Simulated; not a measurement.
Superlattices of relaxed bulk Ag (Fm-3m, 16.66 Å³/atom, gap on the mesh 0.00 eV) and Au in the same structure; m/n counts planes of the exchanged element, first for Ag. Cell and atoms are relaxed, and the formation energy counts from both relaxed end members.

All numbers below come from DFT PBEsol, scalar-relativistic, plane waves, PAW.

Plane waves to 420 eV, a k mesh through Γ of 12×10×6 on the computed 4-atom cell and Gaussian smearing (0.10 eV); no spin polarisation.

Start (1/3 along [110]):

```xyz
4
Lattice="2.8825 0.0000 0.0000 0.0000 4.0764 0.0000 0.0000 0.0000 5.7649" Properties=species:S:1:pos:R:3 pbc="T T T"
Ag    0.0000    0.0000    0.0000
Au    1.4412    2.0382    1.4412
Au    2.8825    0.0000    2.8825
Au    1.4412    2.0382    4.3237
```

Task: What does the relaxation give?

Result: The free energy falls by 0 meV/atom.

| Quantity | Value |
| --- | --- |
| formation energy (meV/atom) | -33.4 |
| volume (Å³/atom) | 16.89 |
| gap on the mesh (eV) | 0 |

Relaxed structure:
```xyz
4
Lattice="2.8800 0.0000 0.0000 0.0000 4.0563 0.0000 0.0000 0.0000 5.7824" Properties=species:S:1:pos:R:3 pbc="T T T"
Ag    0.0000    0.0000    0.0000
Au    1.4400    2.0281    1.4353
Au    2.8800    0.0000    2.8912
Au    1.4400    2.0281    4.3471
```

Spin-orbit coupling is left out, which matters for the bands of heavy elements.

Small energy differences in metals hang on the k mesh (about 10 mJ/m² or 1 to 2 meV/atom on the mesh of the relaxation).

It took 20 s on 2 threads of AMD EPYC 9R45 96-Core Processor (Zen 5), on a shared host, peak memory 0.7 GiB.